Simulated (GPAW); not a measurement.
# AlRu (Pm-3m) in GPAW: a series of runs, part 2 of 2

GPAW 26.7.0. The steps go on from the part before.

## Step 4: Equation of state, LDA

run.py reads:

```python
from ase import Atoms
from ase.eos import EquationOfState
from ase.io import Trajectory
from ase.units import GPa
from gpaw import GPAW, PW

atoms = Atoms(['Ru', 'Al'],
              cell=[[2.9916, 0.0, 0.0],
                    [0.0, 2.9916, 0.0],
                    [0.0, 0.0, 2.9916]],
              scaled_positions=[[0.5, 0.5, 0.5],
                                [0.0, 0.0, 0.0]],
              pbc=True)

traj = Trajectory('eos.traj', 'w')
volumes, energies = [], []
for x in [0.94, 0.96, 0.98, 1.0, 1.02, 1.04, 1.06]:
    a = atoms.copy()
    a.set_cell(atoms.cell * x**(1 / 3), scale_atoms=True)
    calc = GPAW(mode=PW(600),
                xc='LDA',
                kpts={'size': (9, 9, 9), 'gamma': True},
                occupations={'name': 'fermi-dirac', 'width': 0.05},
                nbands=20,
                convergence={'density': 1e-05, 'energy': 1e-05},
                maxiter=150,
                txt=f'eos-{x:.2f}.txt')
    a.calc = calc
    energies.append(a.get_potential_energy(force_consistent=True))
    volumes.append(a.get_volume())
    p = -a.get_stress()[:3].mean() / GPa
    calc.write(f'eos-{x:.2f}.gpw')
    traj.write(a)
    print(f'{x:.2f} {volumes[-1]:10.4f} A^3 {energies[-1]:14.6f} eV {p:9.3f} GPa', flush=True)

v0, e0, B = EquationOfState(volumes, energies, eos='birchmurnaghan').fit()
print(f'V0 = {v0:.4f} A^3, E0 = {e0:.6f} eV, B0 = {B / GPa:.2f} GPa')
```

Potentials or basis: the program's PAW data sets (release 1.2.1) made for this functional, pw.

Started as:

```console
$ OMP_NUM_THREADS=1 python run.py
```

The log of the run:

```text
__  _  _
 | _ |_)|_||  |
 |__||  | ||/\| - 26.7.0

Input parameters:
  mode=PW(ecut=600.0),
  convergence={'density': 1e-05, 'energy': 1e-05},
  kpts=MonkhorstPack(size=(9, 9, 9), gamma=True),
  maxiter=150,
  nbands=20,
  occupations=Occupations(name='fermi-dirac', width=0.05),
  xc=XC(name='LDA')

Diagonalizing LCAO Hamiltonian
Converting LCAO to pw mode
   .------.
  /|      |
 * |      |
 | | Ru   |
 | .------.
 |/      /
 Al-----*

Atoms  # Å, Bohr magnetons
|   | symbol |        x |        y |        z |    initial magnetic moments |
|---|--------|----------|----------|----------|-----------------------------|
| 0 |     Ru | 1.465265 | 1.465265 | 1.465265 | ( 0.0000,  0.0000,  0.0000) |
| 1 |     Al | 0.000000 | 0.000000 | 0.000000 | ( 0.0000,  0.0000,  0.0000) |

Unit cell  # Å
| periodic |        x |        y |        z |  lengths |    angles |
|----------|----------|----------|----------|----------|-----------|
|      yes | 2.930530 | 0.000000 | 0.000000 | 2.930530 | 90.000000 |
|      yes | 0.000000 | 2.930530 | 0.000000 | 2.930530 | 90.000000 |
|      yes | 0.000000 | 0.000000 | 2.930530 | 2.930530 | 90.000000 |

Number of symmetries: 48
Symmetry operations  # r_c * U_cc + t_c -> r_c
|    | kind |            matrix            |
|----|------|------------------------------|
|  0 |  E   |  1, 0, 0,  0, 1, 0,  0, 0, 1 |
|  1 |  σ   |  1, 0, 0,  0, 1, 0,  0, 0,-1 |
|  2 |  σ   |  1, 0, 0,  0, 0, 1,  0, 1, 0 |
|  3 |  C4  |  1, 0, 0,  0, 0, 1,  0,-1, 0 |
|  4 |  C4  |  1, 0, 0,  0, 0,-1,  0, 1, 0 |
|  5 |  σ   |  1, 0, 0,  0, 0,-1,  0,-1, 0 |
|  6 |  σ   |  1, 0, 0,  0,-1, 0,  0, 0, 1 |
|  7 |  C2  |  1, 0, 0,  0,-1, 0,  0, 0,-1 |
|  8 |  σ   |  0, 1, 0,  1, 0, 0,  0, 0, 1 |
|  9 |  C2  |  0, 1, 0,  1, 0, 0,  0, 0,-1 |
| 10 |  C3  |  0, 1, 0,  0, 0, 1,  1, 0, 0 |
| 11 |  S6  |  0, 1, 0,  0, 0, 1, -1, 0, 0 |
| 12 |  S6  |  0, 1, 0,  0, 0,-1,  1, 0, 0 |
| 13 |  C3  |  0, 1, 0,  0, 0,-1, -1, 0, 0 |
| 14 |  C4  |  0, 1, 0, -1, 0, 0,  0, 0, 1 |
| 15 |  S4  |  0, 1, 0, -1, 0, 0,  0, 0,-1 |
| 16 |  C3  |  0, 0, 1,  1, 0, 0,  0, 1, 0 |
| 17 |  S6  |  0, 0, 1,  1, 0, 0,  0,-1, 0 |
| 18 |  σ   |  0, 0, 1,  0, 1, 0,  1, 0, 0 |
| 19 |  C4  |  0, 0, 1,  0, 1, 0, -1, 0, 0 |
| 20 |  C2  |  0, 0, 1,  0,-1, 0,  1, 0, 0 |
| 21 |  S4  |  0, 0, 1,  0,-1, 0, -1, 0, 0 |
| 22 |  S6  |  0, 0, 1, -1, 0, 0,  0, 1, 0 |
| 23 |  C3  |  0, 0, 1, -1, 0, 0,  0,-1, 0 |
| 24 |  S6  |  0, 0,-1,  1, 0, 0,  0, 1, 0 |
| 25 |  C3  |  0, 0,-1,  1, 0, 0,  0,-1, 0 |
| 26 |  C4  |  0, 0,-1,  0, 1, 0,  1, 0, 0 |
| 27 |  σ   |  0, 0,-1,  0, 1, 0, -1, 0, 0 |
| 28 |  S4  |  0, 0,-1,  0,-1, 0,  1, 0, 0 |
| 29 |  C2  |  0, 0,-1,  0,-1, 0, -1, 0, 0 |
| 30 |  C3  |  0, 0,-1, -1, 0, 0,  0, 1, 0 |
| 31 |  S6  |  0, 0,-1, -1, 0, 0,  0,-1, 0 |
[... 105 lines left out ...]
    |   3s |  2.000 |      -7.830 |    1.085 |
    |   3p |  1.000 |      -2.783 |    1.085 |
    |    s |        |      19.382 |    1.085 |
    |    p |        |      24.428 |    1.085 |
    |    d |        |       0.000 |    1.085 |

    Using partial waves for Al as LCAO basis

Reference energy: -129701.836263  # eV

eigensolver:
  PPCG
  Converge bands: occupied
  niter=2

density mixing:
  MSR1-Mixer
  Pratt-step length: 0.05
  Maximum mixing coefficient: 0.75
  Old densities: 10
  SVD Regularization: 0.005
  Good broyden scale: 1.0
  Trust region scale: 1.0
  Backstep threshold: 4.0
  History deletion threshold: 6.0
  Fourier metric: weight=20.0, sigma=0.015

occupation numbers:
  Fermi-Dirac:
    width: 0.0500  # eV

poisson solver:
  ecut: 4800.0  # eV

xc functional:
  name: None

convergence criteria:
- Maximum integral of absolute [dens]ity change: 1e-05 electrons / valence electron
- Maximum [total energy] change in last 3 cyles: 1e-05 eV / valence electron
- Maximum integral of absolute [eigenst]ate change: 4e-08 eV^2 / valence electron
maximum number of iterations: 150

SCF iterations
|iter     | |      energy | eigst |  dens |
|---------|-|-------------|-------|-------|
|iter:   1| |  -17.357797 | +0.41 |       |
|iter:   2| |  -17.059896 | -2.54 | -1.03 |
|iter:   3| |  -16.414518 | -1.76 | -1.09 |
|iter:   4| |  -16.399176 | -3.63 | -1.76 |
|iter:   5| |  -16.394546 | -3.67 | -1.96 |
|iter:   6| |  -16.394545 | -5.14 | -2.79 |
|iter:   7| |  -16.394568c| -5.94 | -3.30 |
|iter:   8| |  -16.394569c| -8.17c| -4.17 |
|iter:   9| |  -16.394569c| -8.00c| -4.72 |
|iter:  10| |  -16.394569c| -9.28c| -5.94c|

Converged in 10 steps
Energy contributions relative to reference atoms: (reference = -129701.836263)

Energy contributions:
  Kinetic:          12.847380
  Coulomb:         -11.200619
  Zero:             -0.265898
  External:          0.000000
  Xc:              -17.768570
  Entropy:          -0.013722
  Spinorbit:         0.000000
  ----------------------------
  Free energy:     -16.401430
  Extrapolated:    -16.394569

dipole moment: (-5.029754, -5.029754, -5.029754)  # |e|*Ang

Fermi level: 11.032
Eigenvalues  # (at kpt = [0.000, 0.000, 0.000])
| band index |      eig [eV] | occ [0-2] |
|------------|---------------|-----------|
|          0 |       -60.574 |     2.000 |
|          1 |       -30.605 |     2.000 |
|          2 |       -30.605 |     2.000 |
|          3 |       -30.605 |     2.000 |
|          4 |         1.089 |     2.000 |
|          5 |         7.181 |     2.000 |
|          6 |         7.181 |     2.000 |
|          7 |        11.299 |     0.010 |
|          8 |        11.299 |     0.010 |
|          9 |        11.299 |     0.010 |
|         10 |        17.446 |     0.000 |
|         11 |        17.446 |     0.000 |
|         12 |        17.446 |     0.000 |
|         13 |        22.476 |     0.000 |
|         14 |        22.476 |     0.000 |
|        ... |               |           |
|         19 |        33.432 |     0.000 |

No gap
No difference between direct/indirect transitions

Stress tensor  # eV/Ang^3
|         x |         y |         z |
|-----------|-----------|-----------|
| -0.040280 |  0.000000 |  0.000000 |
|  0.000000 | -0.040280 |  0.000000 |
|  0.000000 |  0.000000 | -0.040280 |

# Writing to eos-0.94.gpw (mode='')
```

Results:

- Equilibrium volume: 12.93 Å³/atom
- Bulk modulus: 231 GPa
- Pressure derivative of the bulk modulus: 4.5

Energy against volume, from the lowest point:
| volume (Å³/atom) | energy (meV/atom) |
| --- | --- |
| 12.584 | 6.65 |
| 12.851 | 0.00 |
| 13.119 | 1.59 |
| 13.387 | 10.59 |
| 13.655 | 26.17 |
| 13.922 | 47.65 |
| 14.190 | 74.38 |

## Step 5: Equation of state, r2SCAN

Changes to run.py since step 4:

```diff
@@ -20,3 +20,3 @@
     calc = GPAW(mode=PW(600),
-                xc='LDA',
+                xc='MGGA_X_R2SCAN+MGGA_C_R2SCAN',
                 kpts={'size': (9, 9, 9), 'gamma': True},
```

Potentials or basis: GPAW PAW data sets (gpaw-data 1.2.1), pw.

Started as:

```console
$ OMP_NUM_THREADS=1 python run.py
```

Results (log left out):

| Property | Result |
| --- | --- |
| Equilibrium volume | 13.36 Å³/atom (rough: see the caveat) |
| Bulk modulus | 220 GPa (rough) |

Energy against volume, from the lowest point:
| volume (Å³/atom) | energy (meV/atom) |
| --- | --- |
| 12.584 | 34.24 |
| 12.851 | 14.10 |
| 13.119 | 2.98 |
| 13.387 | 0.00 |
| 13.655 | 4.30 |
| 13.922 | 15.16 |
| 14.190 | 31.87 |

Caveat: the PAW data sets were made with another functional, which shifts forces and pressure a little.

## Step 6: Overview

| task | level | potentials or basis | band path | band points | pressure (GPa) |
| --- | --- | --- | --- | --- | --- |
| band structure | PBEsol | PAW data sets generated in the run's folder for this functional, pw | GXMGRX,MR | 100 | -2.6 |
| band structure | LDA | the program's PAW data sets (release 1.2.1) made for this functional, pw | GXMGRX,MR | 100 | -7.6 |
| equation of state | LDA | the program's PAW data sets (release 1.2.1) made for this functional, pw | - | - | - |
| equation of state | r2SCAN | GPAW PAW data sets (gpaw-data 1.2.1), pw | - | - | - |

Alike in all rows: no spin polarisation; cell as given; k mesh 9 × 9 × 9; cutoff (eV) 600; smearing fermi-dirac 0.05 eV.

Caveats: the PAW data sets were made with another functional, which shifts forces and pressure a little (some runs).

Total energies depend on the potentials used, so only differences within one code and one set of settings carry meaning.
